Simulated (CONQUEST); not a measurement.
# TaP (I4_1md) in CONQUEST: further runs

The runs below take TaP through equation of state, band structure, with PBE, OLYP.

Program: CONQUEST 1.3. These are calculated values, not measurements. Logs are shortened: lines on timing, memory, paths and dates and some standing lists are left out, and cuts for length are marked.

## (1) Starting point

It takes space group I4_1md (No. 109, tetragonal). Conventional cell: a = 3.325 Å, b = 3.325 Å, c = 11.401 Å, α = 90.00°, β = 90.00°, γ = 90.00°. Around Ta (site symmetry 2mm) lie 6 P at 2.53 to 2.54 Å. P (site symmetry 2mm) is surrounded by 6 Ta at 2.53 to 2.54 Å.

The cell is a database's computed one.

## (2) Equation of state, PBE, 14.81 Å³/atom (volume scaled by 0.94)

Contents of Conquest_input:

```
IO.Title TaP
IO.Coordinates coords.dat
IO.FractionalAtomicCoords T
IO.Iprint 2
IO.Iprint_init 1
General.NumberOfSpecies 2
General.PseudopotentialType hamann
AtomMove.TypeOfRun static
AtomMove.FullStress T
Grid.PointsAlongX 32
Grid.PointsAlongY 32
Grid.PointsAlongZ 108
DM.SolutionMethod diagon
Diag.MPMesh T
Diag.GammaCentred T
Diag.MPMeshX 7
Diag.MPMeshY 7
Diag.MPMeshZ 2
Diag.kT 0.00183747
minE.SCTolerance 1e-6
SC.MaxIters 100
IO.AtomChargeOutput T
%block ChemicalSpeciesLabel
1 180.950 Ta
2 30.970 P
%endblock
```

Contents of coords.dat:

```
    6.1550704768     0.0000000000     0.0000000000
    0.0000000000     6.1550704768     0.0000000000
    0.0000000000     0.0000000000    21.1056825802
8
  0.0000000000   0.0000000000   0.7495844200 1 T T T
  0.5000000000   0.5000000000   0.2495844200 1 T T T
  0.0000000000   0.5000000000   0.9995844200 1 T T T
  0.5000000000   0.0000000000   0.4995844200 1 T T T
  0.0000000000   0.0000000000   0.1664175700 2 T T T
  0.5000000000   0.5000000000   0.6664175700 2 T T T
  0.0000000000   0.5000000000   0.4164175700 2 T T T
  0.5000000000   0.0000000000   0.9164175700 2 T T T
```

Potentials or basis: PseudoDojo NC PBE, DZP, grid of 32 × 32 × 108 points.

On the command line:

```console
$ Conquest
```

Log:

```text
Simulation cell dimensions:     6.1551 a0 x     6.1551 a0 x    21.1057 a0

      Atomic coordinates (a0)
         Atom         X         Y         Z  Species
            1    0.0000    0.0000   15.8205        1
            2    3.0775    3.0775    5.2676        1
            3    0.0000    3.0775   21.0969        1
            4    3.0775    0.0000   10.5441        1
            5    0.0000    0.0000    3.5124        2
            6    3.0775    3.0775   14.0652        2
            7    0.0000    3.0775    8.7888        2
            8    3.0775    0.0000   19.3416        2

         Monkhorst-Pack mesh:   7 x   7 x   2 gamma-centred
        This calculation includes non-local pseudopotentials,
         with a maximum core radius of      7.79231071

    Job title: TaP
    Job to be run: static calculation

    Ground state search:
      Support functions represented with PAO basis
      1:1 PAO to SF mapping
      Non-spin-polarised electrons
      Solving for the K matrix using diagonalisation
      Using Fermi-Dirac smearing

    Integration grid size:     32 x   32 x  108

    Integration grid spacing:  0.192 a0 x 0.192 a0 x 0.195 a0

    Number of species:  2
    --------------------------------------------------------
    |   #  mass (au)  Charge (e)  SF Rad (a0)  NSF  Label  |
    --------------------------------------------------------
    |   1    180.950      13.000        8.012   19  Ta     |
    |   2     30.970       5.000        7.035   13  P      |
    --------------------------------------------------------
          SCF tolerance:                 0.00000100
          SCF iterations:               100

    The functional used will be GGA PBE96

           radial cut-off to be used is taken to be max PAO cut-off radius for this species:    7.792311

           greatest ang. mom. for making density from PAOs:  2

           radial cut-off to be used is taken to be max PAO cut-off radius for this species:    6.725484

           greatest ang. mom. for making density from PAOs:  2
    Minimum blocs/proc is     1728. Maximum blocs/proc is     1728
    set_atom_dens: In set_atomic_density, electrons :      72.000000000000
 matrix_size & matrix_size_padH =          128         128

    Screened ion int: energy:    -197.901715526944 Ha

    new_SC_potl: Starting.  Tolerance:  0.10000E-05

    PulayMixSC: Starting Pulay mixing, A_up =  0.500 A_dn =  0.500
    PulayMixSC: Spin non-polarised calculation.
          Harris-Foulkes Energy            :      -288.333623974288514 Ha
          GroundState Energy (E-(1/2)TS)   :      -288.333725186604340 Ha
          Free Energy (E-TS)               :      -288.333826398920166 Ha
          DFT Total Energy                 :      -288.241321157415769 Ha
          Total number of electrons        :        72.000000000000242
    PulayMixSC: Pulay iteration     1 residual:              0.18622E-02
          Harris-Foulkes Energy            :      -288.301439954478496 Ha
          GroundState Energy (E-(1/2)TS)   :      -288.301777699418096 Ha
          Free Energy (E-TS)               :      -288.302115444357696 Ha
          DFT Total Energy                 :      -288.288789120497086 Ha
          Total number of electrons        :        72.000023134036212
    PulayMixSC: Pulay iteration     2 residual:              0.75033E-03
          Harris-Foulkes Energy            :      -288.297146136254412 Ha
          GroundState Energy (E-(1/2)TS)   :      -288.297364517126994 Ha
          Free Energy (E-TS)               :      -288.297582897999519 Ha
          DFT Total Energy                 :      -288.296625304571876 Ha
          Total number of electrons        :        72.000032390621897
    PulayMixSC: Pulay iteration     3 residual:              0.33020E-03
          Harris-Foulkes Energy            :      -288.296870915685872 Ha
          GroundState Energy (E-(1/2)TS)   :      -288.297109819348123 Ha
          Free Energy (E-TS)               :      -288.297348723010316 Ha
          DFT Total Energy                 :      -288.296850073775033 Ha
          Total number of electrons        :        72.000043391396829
    PulayMixSC: Pulay iteration     4 residual:              0.34868E-04
          Harris-Foulkes Energy            :      -288.296866393358982 Ha
          GroundState Energy (E-(1/2)TS)   :      -288.297101715332644 Ha
          Free Energy (E-TS)               :      -288.297337037306306 Ha
          DFT Total Energy                 :      -288.296864805396865 Ha
          Total number of electrons        :        72.000045167186670
    PulayMixSC: Pulay iteration     5 residual:              0.68543E-05
          Harris-Foulkes Energy            :      -288.296863576702890 Ha
          GroundState Energy (E-(1/2)TS)   :      -288.297100084152817 Ha
          Free Energy (E-TS)               :      -288.297336591602686 Ha
          DFT Total Energy                 :      -288.296863549670661 Ha
          Total number of electrons        :        72.000045659406325
    PulayMixSC: Pulay iteration     6 residual:              0.11880E-05
          Harris-Foulkes Energy            :      -288.296863295431422 Ha
          GroundState Energy (E-(1/2)TS)   :      -288.297099695357531 Ha
          Free Energy (E-TS)               :      -288.297336095283697 Ha
          DFT Total Energy                 :      -288.296863295315916 Ha
          Total number of electrons        :        72.000046325511107
    PulayMixSC: Pulay iteration     7 residual:              0.14592E-06
    PulayMixSC: Reached SCF tolerance of  0.14592E-06 after      7 iterations
      | Number of electrons      =        72.000046
      |* band energy as 2Tr[K.H] =       -74.328218335188126 Ha
      |  screened ion-ion energy =      -197.901715526944344 Ha
      |  Ha correction           =         1.454554972698080 Ha
      |  XC correction           =       -17.521482869750862 Ha
      | GS Energy as E-(1/2)TS   =      -288.297099695357531 Ha
      | Free Energy as E-TS      =      -288.297336095283697 Ha
      |* Harris-Foulkes energy   =      -288.296863295431422 Ha
      |* DFT total energy        =      -288.296863295315916 Ha
      |  estimated accuracy      =        -0.000000000115506 Ha

    force: Forces on atoms (Ha/a0)
    force:  Atom   X              Y              Z
    force:     1   0.0000000000  -0.0000000000  -0.0012438340
    force:     2   0.0000000000  -0.0000000000  -0.0012438343
    force:     3  -0.0000000000   0.0000000000  -0.0012438329
    force:     4   0.0000000000   0.0000000000  -0.0012438354
    force:     5   0.0000000000   0.0000000000   0.0012955834
    force:     6  -0.0000000000  -0.0000000000   0.0012955830
    force:     7   0.0000000000  -0.0000000000   0.0012955827
    force:     8   0.0000000000  -0.0000000000   0.0012955838

    force: Maximum force :        0.00129558(Ha/a0) on atom         8 in z direction
    force: Force Residual:        0.00126997 Ha/a0
    force: Total stress:        -19.68827186     0.00000000     0.00000000 GPa
                             0.00000000   -19.68827186     0.00000000
                             0.00000000     0.00000000   -17.12818817
    force: Average pressure:     18.83491063 GPa

    force: Finished force
    get_E_and_F: Change in energy during last step of electronic optimisation:  0.28127E-06

    BIBLIOGRAPHY: Please consider citing the following references in the conquest.bib file

    CONQUEST:         Bowler2002pt, Miyazaki2004, Nakata2020
    Basis:            Bowler2019
    DM:               Bowler:2006xr
    Pseudopotentials: Hamann2013, Bowler2019
    XC functional:    Perdew1996
```

Run time: 1.7 min. Hardware: 1 thread of Intel Xeon 6975P-C (Granite Rapids), shared host; peak memory 1.3 GiB.

What came out:

```
Free energy            : -7844.9702 eV
Pressure               : 18.8 GPa
Largest force          : 0.067 eV/Å
Band gap on the k mesh : 0.17 eV
Mulliken charges       : Ta +0.84; P -0.84 e
```

Caveat: Mulliken charges move with the basis; spin-orbit coupling is left out, which moves the levels of the heavy elements; an odd mesh through Γ misses points on the zone boundary, where band edges often lie; the basis of atomic orbitals isn't converged, which shifts pressures, moduli and gaps.

## (3) Equation of state, PBE, 15.13 Å³/atom (volume scaled by 0.96)

Conquest_input is that of step 2.

coords.dat, as its differences from that of step 2:

```diff
@@ -1,4 +1,4 @@
-    6.1550704768     0.0000000000     0.0000000000
-    0.0000000000     6.1550704768     0.0000000000
-    0.0000000000     0.0000000000    21.1056825802
+    6.1984174717     0.0000000000     0.0000000000
+    0.0000000000     6.1984174717     0.0000000000
+    0.0000000000     0.0000000000    21.2543190449
 8
```

Potentials or basis: PseudoDojo NC PBE, DZP, grid of 32 × 32 × 108 points.

On the command line:

```console
$ Conquest
```

Run time: 1.9 min. Hardware: 1 thread of Intel Xeon 6975P-C (Granite Rapids), shared host; peak memory 1.3 GiB.

It converged, with:

| Quantity | Value |
| --- | --- |
| Free energy | -7845.2207 eV |
| Pressure | 13.1 GPa |
| Largest force | 0.051 eV/Å |
| Band gap on the k mesh | 0.17 eV |
| Mulliken charges | Ta +0.81; P -0.81 e |

Caveat: Mulliken charges move with the basis; spin-orbit coupling is left out, which moves the levels of the heavy elements; an odd mesh through Γ misses points on the zone boundary, where band edges often lie; the basis of atomic orbitals isn't converged, which shifts pressures, moduli and gaps.

## (4) Equation of state, PBE, 15.44 Å³/atom (volume scaled by 0.98)

Conquest_input is that of step 3.

coords.dat, as its differences from that of step 3:

```diff
@@ -1,4 +1,4 @@
-    6.1984174717     0.0000000000     0.0000000000
-    0.0000000000     6.1984174717     0.0000000000
-    0.0000000000     0.0000000000    21.2543190449
+    6.2411665292     0.0000000000     0.0000000000
+    0.0000000000     6.2411665292     0.0000000000
+    0.0000000000     0.0000000000    21.4009051876
 8
```

On the command line:

```console
$ Conquest
```

Wall time 1.8 min (1 thread of Intel Xeon 6975P-C (Granite Rapids), shared host); peak memory 1.3 GiB.

It converged, with:

- Free energy: -7845.3862 eV
- Pressure: 8.1 GPa
- Largest force: 0.038 eV/Å
- Band gap on the k mesh: 0.18 eV
- Mulliken charges: Ta +0.78; P -0.78 e

Caveat: Mulliken charges move with the basis; spin-orbit coupling is left out, which moves the levels of the heavy elements; an odd mesh through Γ misses points on the zone boundary, where band edges often lie; the basis of atomic orbitals isn't converged, which shifts pressures, moduli and gaps.

(Part 1 of 2 ends here.)
